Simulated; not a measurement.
## HfRu: pressure against volume

HfRu, Pm-3m, a = 3.209 Å. The structure is a COD entry; whether it is the stable form wasn't checked. The program: PBEsol, PAW, 420 eV, Γ-centred 14×14×14 mesh on 2 atoms, Gaussian smearing 0.10 eV; no spin polarisation. Symmetry fixes shape and atoms, so the cell is only scaled; pressure is positive in compression.

| V (Å³/atom) | P (GPa) |
| --- | --- |
| 15.528 | 14.93 |
| 16.023 | 6.87 |
| 16.519 | 0.00 |
| 17.015 | ? |
| 17.510 | -10.94 |

Task: Take V0 = 16.519 Å³/atom, fit the third-order Birch–Murnaghan form to the other rows, and predict the missing pressure.

Result: With the Eulerian strain f = ½[(V0/V)^(2/3) − 1] and y = P/[3f(1 + 2f)^(5/2)], the form is the line y = B0 + 1.5 B0 (B0′ − 4) f. Rows (f, y): 0.02105, 213.3; 0.01027, 211.9; -0.01905, 210.9. Means f = 0.004090, y = 212.03; Σ(Δf)² = 0.0008613, ΣΔfΔy = 0.04688; the slope is their ratio. y = 211.8 + 54.43 f GPa, so B0 = 211.8 GPa and B0′ = 4 + 2 × (54.43)/(3 × 211.8) = 4.17. At V = 17.015, f = -0.00976, y = 211.27 and P = -5.89 GPa. The run gave -5.88 GPa, so the fit is 0.01 GPa too low, within the rms miss on the fitted rows (0.02 GPa).

Spin–orbit coupling is left out, which can shift energies with elements as heavy as these.

Wall times with 2 atoms in the input, where recorded: PBEsol single point (7 runs), 4 to 6.8 s each; PBEsol cell relaxation, 29 s. They ran on one thread of Arm Neoverse V2. The times give a sense of scale, and aren't a controlled comparison. The hosts were shared, so the times are rough. The program was a development build.
